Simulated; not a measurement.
Crystal: TiTeSe.

```
Te Se Ti
1.0
     3.68513    0.00000    0.00000
    -1.84256    3.19141    0.00000
     0.00000    0.00000    6.63475
Te Se Ti
1 1 1
Cartesian
  1.8426 1.0638 1.6698
  0.0000 2.1276 5.1062
  0.0000 0.0000 6.4935
```

The cell comes from a database or a generator and needn't be the stable form of this composition.

| Quantity | Value |
| --- | --- |
| Program | unnamed code |
| Task | relaxation of cell and atoms |
| Functional | PBEsol |
| Potentials or basis | all-electron LAPW, scalar-relativistic |
| Basis error allowed | 0.002 eV/atom |
| k mesh | 8 × 8 × 4 |
| Occupations | fermi-dirac, width 0.05 eV |
| Spin | no spin polarisation |

At the start: volume 26.01 Å³/atom.

Q: Where does the relaxation end?

A: Over 7 steps the energy falls by 21.2 meV/atom and the volume is 23.37 Å³/atom (-10.2 %); space group P3m1 (No. 156, to 0.05 Å).

Step by step:
```tsv
step	energy change (eV)	largest force (eV/Å)	volume (Å³)
1	0.0000	0.1038	78.03
2	-0.0482	0.1857	68.95
3	-0.0592	0.1920	71.27
4	-0.0631	0.0173	70.54
5	-0.0635	0.0142	70.11
6	-0.0635	0.0021	70.11
7	-0.0636	0.0020	70.11
```

Final structure:
```cif
data_structure
_symmetry_space_group_name_H-M 'P 1'
_symmetry_Int_Tables_number 1
_cell_length_a 3.5731
_cell_length_b 3.5731
_cell_length_c 6.3408
_cell_angle_alpha 90.000
_cell_angle_beta 90.000
_cell_angle_gamma 120.000
_cell_volume 70.11
loop_
_atom_site_label
_atom_site_type_symbol
_atom_site_fract_x
_atom_site_fract_y
_atom_site_fract_z
_atom_site_occupancy
Te1 Te 0.66667 0.33333 0.26956 1
Se1 Se 0.33333 0.66667 0.75181 1
Ti1 Ti 0.00000 0.00000 0.97863 1
```

Caveat: this functional lacks dispersion, which binds the layers, so the pressure and a relaxed spacing across them are unreliable.

Time and hardware: the PBEsol cell relaxation behind this (3 atoms in its input) took 83 s on 2 threads of Arm Neoverse V2, with a peak memory of 0.41 GiB. Launch command: `dft run input.yaml --threads 2 --pin off --max-ram 8192MiB --backend cpu --events-out ev --progress --plain --runs-dir out`. The host was shared, so the time is rough. The program was a development build.
